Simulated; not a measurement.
# ZrRu: a relaxation

The task is a relaxation on ZrRu. The structure is shown as the input types it.

Program: an electronic-structure code. Level of theory: DFT, PBEsol, PAW with the program's default frozen-core files, scalar-relativistic; relaxation of cell and atoms. These are calculated values, not measurements.

## 1. The starting structure

Symmetry: Pm-3m, No. 221, cubic system. The conventional cell has a = 3.253 Å, b = 3.253 Å, c = 3.253 Å, α = 90.00°, β = 90.00°, γ = 90.00°. Zr (site symmetry m-3m) is surrounded by 8 Ru at 2.82 Å. Around Ru (site symmetry m-3m) lie 8 Zr at 2.82 Å.

Coordinates:

```cif
data_structure
_symmetry_space_group_name_H-M 'Pm-3m'
_symmetry_Int_Tables_number 221
_cell_length_a 3.2530
_cell_length_b 3.2530
_cell_length_c 3.2530
_cell_angle_alpha 90.000
_cell_angle_beta 90.000
_cell_angle_gamma 90.000
_cell_volume 34.42
loop_
_atom_site_label
_atom_site_type_symbol
_atom_site_symmetry_multiplicity
_atom_site_Wyckoff_symbol
_atom_site_fract_x
_atom_site_fract_y
_atom_site_fract_z
_atom_site_occupancy
Zr1 Zr 1 b 0.50000 0.50000 0.50000 1
Ru1 Ru 1 a 0.00000 0.00000 0.00000 1
```

## 2. Input and run

Input file input.yaml:

```yaml
crystal:
  lattice:
    - [3.253, 0.0, 0.0]
    - [0.0, 3.253, 0.0]
    - [0.0, 0.0, 3.253]
  atoms:
    - { symbol: Zr, position: [0.5, 0.5, 0.5] }
    - { symbol: Ru, position: [0.0, 0.0, 0.0] }
kpoints:
  mp_grid: { grid: [12, 12, 12] }
scf:
  occupations: { method: fermi_dirac, width: 0.08 }
  mixing: { algorithm: anderson, beta: 0.001, ndim: 1 }
  max_iter: 80
hamiltonian:
  xc: pbesol
  pseudopotentials: { kind: paw }
relax:
  f_tol: 0.002
  max_steps: 80
  cell: {}
output:
  forces: true
  stress: true
```

Launch:

```bash
$ dft run input.yaml --threads 1 --pin off --max-ram 3072MiB --backend cpu --events-out ev --progress --plain --runs-dir out
```

Log (excerpt; [...] marks lines left out):

```text
[...]
Pseudopotentials: kind: paw
Pseudopotential: Zr, paw, valence charge 12, recommended cutoff 420 eV (normal), Zr.paw
Pseudopotential: Ru, paw, valence charge 16, recommended cutoff 420 eV (normal), Ru.paw
Functional definition: PBEsol
[...]
Crystal: 2 atoms, lattice volume = 34.423 Å³
Basis set: ecut = 420 eV, 691 PW (Γ), exchange–correlation on 48×48×48 points (8 copies of the dense FFT grid, shifted against one another)
Bands: 18, of which v1, the nominal top of the filled ones, is band 14 counted from 1 (13 counted from 0)
Symmetry: 48 space group operations
Space group: Pm-3m (ITA 221), of the structure as read, at distance tolerance 3.3e-5 Å
k-points: 84 of 1728
[...]
SCF iter   1: F=—  HF=-9946.414025 eV  |F-HF|=—  |Δ(HF+E_count)|=         —  Δρ=6.18e-3  dr2=1.59e-2  ethr=1.77e-3  ⟨swp⟩=4.8  Hψ=6123  notcnv=0
[...]
iteration 32: the SCF's residuals had fallen too slowly under its mixing. It goes on by minimising its free energy, and can end on another state than longer mixing would; under `scf.algorithm: density_mixing` no SCF does so, but by `scf.convergence.dm_fallback`
[...]
relax step   1: F+E_penalty+E_count = -9946.41248997 eV  Δ(F+E_penalty+E_count) = +0.000e0 eV  max|allowed force component| = 3.576e-29 eV/Å  Δτ_max = 0.0000 Å  P = -3.739 GPa  Ω = 34.423 Å³  (37 SCF iters, dr2 threshold 1.00e-7 eV, accepted)
[...]
SCF converged after 36 iterations
Free energy (F): -9946.420434 eV
[...]
E sigma→0 (E₀):  -9946.413509 eV
Entropy (-TS):   -0.013850 eV (-6.925 meV/atom)
Fermi energy:    19.236315 eV
[...]
--- Forces (eV/Å), atoms counted from 1 ---
  atom   1  Zr     0.00000000    -0.00000000    -0.00000000
  atom   2  Ru     0.00000000     0.00000000     0.00000000
[...]
--- Stress (GPa, compression-positive) ---
        0.010950      -0.000000      -0.000000
       -0.000000       0.010950      -0.000000
       -0.000000      -0.000000       0.010950
  P = ⅓ Tr σ = 0.0110 GPa (0.110 kbar)
--- Band table (eV; the first three rows and the last of 84) ---
  k-point 0: bands = ["-53.3020", "-29.5008", "-23.3136", "-23.3136", "-23.3136", "-7.3590", "-7.3590", "-7.3590", "12.3684", "14.2341", "14.2341", "17.5457", "17.5457", "17.5457", "21.0187", "21.0187", "24.1906", "24.1906"]
[...]
--- Relaxed structure (4 steps of the walk, 3 accepted, 1 SCFs on fresh bases) ---
  F+E_penalty+E_count = -9946.42043361 eV   max|allowed force component| = 1.735e-29 eV/Å   (the final SCF, on the basis selected at the relaxed cell)
  cell:  # Å, volume = 33.7522 Å³
    - [3.23172077755537, 0.0, 9.62964972193618e-35]
    - [6.419766481290786e-35, 3.23172077755537, 3.209883240645393e-35]
    - [3.5308715647099323e-34, 3.209883240645393e-35, 3.23172077755537]
  atoms:
    - { symbol: Zr, position: [0.49999999999999994, 0.49999999999999994, 0.49999999999999994] }
    - { symbol: Ru, position: [5.945538942355717e-47, -3.365399401333425e-48, 2.24359960088895e-48] }
```

Caution: the run may have ended on a state that is not the lowest.

Wall time 44 s (1 thread of Intel Xeon 6975P-C (Granite Rapids), shared host); peak memory 0.51 GiB.

## 3. A second look at the input

The program finished normally, with warnings (minimisation begun). That alone doesn't make the input a sound one.

The suspect setting: scf.mixing.algorithm is anderson; scf.mixing.beta is 0.001; scf.mixing.ndim is 1. The risk: mixing too weak. The program gave up mixing and finished by direct minimisation, so the setting itself did not converge. Several mixing settings were changed at once, so this run can't tell how much each is to blame.

The test: delete scf.mixing.algorithm, scf.mixing.beta and scf.mixing.ndim (the default then holds).

## 4. Second run, to compare

Besides the cure, the input differs in scf.max_iter, output requests.

input.yaml, as its differences from that of step 2:

```diff
@@ -12,4 +12,2 @@
   occupations: { method: fermi_dirac, width: 0.08 }
-  mixing: { algorithm: anderson, beta: 0.001, ndim: 1 }
-  max_iter: 80
 hamiltonian:
@@ -24 +22,5 @@
   stress: true
+  write_density: true
+  write_potential: true
+  elf: true
+  volumetric_format: npy
```

Launch:

```bash
$ dft run input.yaml --threads 1 --pin off --max-ram 3072MiB --backend cpu --events-out ev --progress --plain --runs-dir out
```

From the output:

```text
[...]
Basis set: ecut = 420 eV, 691 PW (Γ), exchange–correlation on 48×48×48 points (8 copies of the dense FFT grid, shifted against one another)
[...]
k-points: 84 of 1728
[...]
SCF iter   1: F=—  HF=-9946.414025 eV  |F-HF|=—  |Δ(HF+E_count)|=         —  Δρ=6.18e-3  dr2=1.59e-2  ethr=1.77e-3  ⟨swp⟩=4.8  Hψ=6123  notcnv=0
preconditioner: auto → none  [metal: Δε(μ)=0.003 eV  Ē_g=4.747 eV  σ=0.080 eV  W_gap=0.01  n_scr=6 (ndim 8)  ℏωp=21.9 eV  f_vac=0.000  D(μ)=0.65/eV (n_scr^D=0)  sad-step TF]
SCF iter   2: F=—  HF=-9946.413089 eV  |F-HF|=—  |Δ(HF+E_count)|=   9.36e-4  Δρ=3.39e-3  dr2=5.22e-3  ethr=5.68e-5  ⟨swp⟩=1.7  Hψ=2245  notcnv=0
[...]
relax step   1: F+E_penalty+E_count = -9946.41248997 eV  Δ(F+E_penalty+E_count) = +0.000e0 eV  max|allowed force component| = 1.473e-29 eV/Å  Δτ_max = 0.0000 Å  P = -3.739 GPa  Ω = 34.423 Å³  (6 SCF iters, dr2 threshold 1.00e-7 eV, accepted)
[...]
Basis set: ecut = 420 eV, 619 PW (Γ), exchange–correlation on 48×48×48 points (8 copies of the dense FFT grid, shifted against one another)
[...]
relax step   2: F+E_penalty+E_count = -9946.37175412 eV  Δ(F+E_penalty+E_count) = +4.074e-2 eV  max|allowed force component| = 1.150e-30 eV/Å  Δτ_max = 0.0000 Å  P = +10.448 GPa  Ω = 32.181 Å³  energy of the carried Pulay correction = +5.368e-4 eV  (6 SCF iter
[...]
relax step   3: F+E_penalty+E_count = -9946.42053670 eV  Δ(F+E_penalty+E_count) = -8.047e-3 eV  max|allowed force component| = 2.564e-30 eV/Å  Δτ_max = 0.0000 Å  P = -0.286 GPa  Ω = 33.803 Å³  energy of the carried Pulay correction = +1.450e-4 eV  (7 SCF iters
[...]
relax step   4: F+E_penalty+E_count = -9946.42059220 eV  Δ(F+E_penalty+E_count) = -5.550e-5 eV  max|allowed force component| = 1.288e-29 eV/Å  Δτ_max = 0.0000 Å  P = +0.009 GPa  Ω = 33.752 Å³  energy of the carried Pulay correction = +1.569e-4 eV  (6 SCF iters
[...]
SCF iter   8: F=-9946.420434 eV  HF=-9946.420434 eV  |F-HF|=0.00e0  |Δ(HF+E_count)|=    0.00e0  Δρ=1.99e-10  dr2=4.73e-18  ethr=1.00e-12  ⟨swp⟩=1.0  Hψ=1512  notcnv=0
SCF iter   9: F=-9946.420434 eV  HF=-9946.420434 eV  |F-HF|=0.00e0  |Δ(HF+E_count)|=    0.00e0  Δρ=6.27e-11  dr2=1.71e-19  ethr=1.00e-12  ⟨swp⟩=2.0  Hψ=3535  notcnv=0
[...]
relax step   5: F+E_penalty+E_count = -9946.42043361 eV  Δ(F+E_penalty+E_count) = +1.586e-4 eV  max|allowed force component| = 1.735e-29 eV/Å  Δτ_max = 0.0000 Å  P = +0.011 GPa  Ω = 33.752 Å³  stress off target by 1.10e-2 GPa  SCF on the basis re-selected at t
[...]
SCF converged after 9 iterations
Free energy (F): -9946.420434 eV
[...]
E sigma→0 (E₀):  -9946.413509 eV
[...]
Fermi energy:    19.236316 eV
[...]
  P = ⅓ Tr σ = 0.0110 GPa (0.110 kbar)
[...]
--- Relaxed structure (4 steps of the walk, 3 accepted, 1 SCFs on fresh bases) ---
[...]
```

Wall time 8.8 s (1 thread of Intel Xeon 6975P-C (Granite Rapids), shared host); peak memory 0.43 GiB.

Density in a lattice plane of the grid's cell (edges 3.23 and 3.23 Å, at 0.000 of the third edge), which holds Ru.

Ten even steps from ' ' (0.17 e/Å³) to '@' (10.12 e/Å³):
```
@@@@%%##==::..                      ..::==##%%@@
%%%%##++--::..                      ..::--++##%%
**++++==::..                          ..::==++++
----::::..                              ..::::--
......                                      ....
                                                
                                                
                                                
                                                
                                                
                                                
                                                
                                                
                                                
......                                      ....
----::::..                              ..::::--
**++++==::..                          ..::==++++
%%%%##++--::..                      ..::--++##%%
@@@@%%##==::..                      ..::==##%%@@
@@@@%%##++--..                      ..--++##%%@@
```
Columns run along the first of these edges and rows up along the second, over one cell in 24 and 20 even steps from the bottom left corner. Atoms in the plane (fractional): Ru at (1.00, 0.00).

ELF in the same plane.

Ten even steps from '0' (0.15) to '9' (0.66):
```
257997410134543101479975
689996411235553211469998
899986322245554222368999
777764322345554322346777
444433233445554433233444
111122334444444443322111
001123344433333444332110
222344444322222344444322
444555543221112234555544
555555543211111234555555
444555543221112234555544
222344444322222344444322
001123344433333444332110
111122334444444443322111
444433233445554433233444
777764322345554322346777
899986322245554222368999
689996411235553211469998
257997410134543101479975
025887410124542101478852
```
Columns run along the first of these edges and rows up along the second, over one cell in 24 and 20 even steps from the bottom left corner. Atoms in the plane (fractional): Ru at (1.00, 0.00).

Both are smooth fields of the valence electrons: close to the nuclei they are not physical.

Maxima of ELF outside the ion cores: 0.45 between the atoms, 1.6 Å from Ru.

| run | ending | energy change | pressure (GPa) | gap (eV) | force (eV/Å) | cycles | time |
| --- | --- | --- | --- | --- | --- | --- | --- |
| first try | converged | 0.0 meV/atom | 0.0 | 0.00 | 0.00 | 181 | 44 s |
| second try | converged | 0 | 0.0 | 0.00 | 0.00 | 34 | 8.8 s |

## 5. Outcome

```
                           quantity                                                        value
                          first try                                                    converged
                 setting under test  mixing.algorithm anderson, mixing.beta 0.001, mixing.ndim 1
                         second try                                                    converged
energy (zero set by the potentials)                                                -9946.4204 eV
                           pressure                                                     0.01 GPa
                    gap on the mesh                                    none (metal on this mesh)
                      largest force                                                   0.000 eV/Å
```

In words: Both runs end at the same energy: the doubtful setting did not spoil the result here, but it cost 181 cycles against 34.
